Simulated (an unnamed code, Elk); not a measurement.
## What spin–orbit coupling does to the bands of YAs

```
CELL_PARAMETERS angstrom
0.00000 2.89300 2.89300
2.89300 0.00000 2.89300
2.89300 2.89300 0.00000
ATOMIC_POSITIONS crystal
Y 0.00000 0.00000 0.00000
As 0.50000 0.50000 0.50000
```

Atoms are numbered in the order listed.

The conventional cell has a = 5.786 Å, b = 5.786 Å, c = 5.786 Å, α = 90.00°, β = 90.00°, γ = 90.00°. Y (atom 1) is surrounded by 6 As at 2.89 Å. As (atom 2) is surrounded by 6 Y at 2.89 Å.

The cell is COD entry 9008767, as deposited and not checked against the literature; nothing was relaxed.

Methods: DFT, PBE, all-electron APW+lo, Dirac cores, scalar-relativistic bands (Elk 11.2.3 with local patches); DFT, PBE, all-electron APW+lo, Dirac cores, scalar-relativistic bands with second-variational spin-orbit coupling (Elk 11.2.3 with local patches).

Settings: a Γ-centred 10×10×10 k mesh, Fermi–Dirac smearing of 0.0544 eV, R·Kmax = 8 on the mean sphere radius, lmax = 10, no spin polarisation; the unnamed code's LAPW agrees with Elk's plain run of this crystal in finding no gap (where the two part, Elk's levels and gaps are left out).

Levels between -6 and 4 eV, each run counted from its own valence-band top where it has a gap, else its Fermi level. Scalar levels are listed once for both spins; with the coupling every spinor state is counted. Levels near the edges of the range can cross them.

Q: At Γ (0.000, 0.000, 0.000) the scalar-relativistic levels are 0.49 (×3), 1.39 (×3), 2.16 (×2), 3.74. What are they with spin–orbit coupling?

A: 0.24 (×2), 0.60 (×4), 1.36 (×4), 1.40 (×2), 2.15 (×4), 3.73 (×2).

Q: At W (0.500, 0.250, 0.750) the scalar-relativistic levels are -2.41 (×2), -2.33, 2.78 (×2), 3.85. What are they with spin–orbit coupling?

A: -2.47 (×2), -2.41 (×2), -2.30 (×2), 2.74 (×2), 2.80 (×2), 3.83 (×2).

Wall times with 2 atoms in the input: unnamed code, 32 s, on one thread (processor not recorded). The unnamed code was a development build.
